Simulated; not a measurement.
All numbers below come from DFT PBE, scalar-relativistic, plane waves, PAW. All cells share a 420 eV cutoff and Γ-centred k meshes spaced at most about 0.3 Å⁻¹ (about 0.25 or finer for metals, 2π included). No spin polarisation.

Each guess is relaxed in cell and atoms at zero pressure, on a coarse mesh first where it starts far from rest and then on a converged one. The steps can't lower the symmetry of the start, but it can rise. Energies are static (0 K, no zero-point motion).

This guess for Be2B isn't its lowest structure:

```cif
data_structure
_symmetry_space_group_name_H-M 'P 1'
_symmetry_Int_Tables_number 1
_cell_length_a 5.3718
_cell_length_b 5.1997
_cell_length_c 3.4391
_cell_angle_alpha 73.751
_cell_angle_beta 68.324
_cell_angle_gamma 37.925
_cell_volume 54.86
loop_
_atom_site_label
_atom_site_type_symbol
_atom_site_fract_x
_atom_site_fract_y
_atom_site_fract_z
_atom_site_occupancy
Be1 Be 0.23348 0.57280 0.42720 1
Be2 Be 0.76652 0.42720 0.57280 1
Be3 Be 0.42720 0.76652 0.23348 1
Be4 Be 0.57280 0.23348 0.76652 1
B1 B 0.50000 0.00000 0.00000 1
B2 B 0.00000 0.50000 0.50000 1
```

Problem. What does it relax into?

Solution. Fmmm at 9.1 Å³/atom → Fmmm at 10.5 Å³/atom. Conventional cell: a = 3.110 Å, b = 7.599 Å, c = 10.633 Å. Be has 1 B at 1.85 Å, 1 Be at 1.98 Å, 3 Be at 2.20–2.23 Å and 2 B at 2.42 Å; B is surrounded by 2 B at 1.56 Å, 2 Be at 1.85 Å and 4 Be at 2.42 Å.

```
Be B
1.0
     0.00000    3.79927    5.31632
     1.55500    0.00000    5.31632
     1.55500    3.79927    0.00000
Be B
4 2
Direct
  0.26219 0.55159 0.44841
  0.73781 0.44841 0.55159
  0.44841 0.73781 0.26219
  0.55159 0.26219 0.73781
  0.50000 0.00000 0.00000
  0.00000 0.50000 0.50000
```

Problem. Compare it with the lowest Be2B structure at this level.

Solution. It lies 0.64 eV/atom above the lowest of the 8 forms computed, a structure that the Crystallography Open Database (COD) lists, of the anti-fluorite type. Space group Fm-3m (No. 225), cubic, a = 4.569 Å. Around Be lie 4 B at 1.98 Å and 6 Be at 2.28 Å; B has 8 Be at 1.98 Å. That form has 7.9 Å³/atom and no gap on its mesh, nor has the guess's end. Counting B atoms around Be (those within 1.25 times the shortest such distance or 1.15 times the sum of covalent radii, 1.27 where that leaves under three), the guess's end has Be 1 and the lowest form has Be 4. The guess's end holds B–B chains (shortest 1.56 Å); in the lowest form the shortest B–B distance is 3.23 Å. Shaken at random and relaxed again, the guess's end falls into a cell with space group P1 (No. 1), 0.48 eV/atom lower, so it is a saddle point or a shallow minimum.

Some types were kept out of the candidates beforehand, so the set may lack a known form.
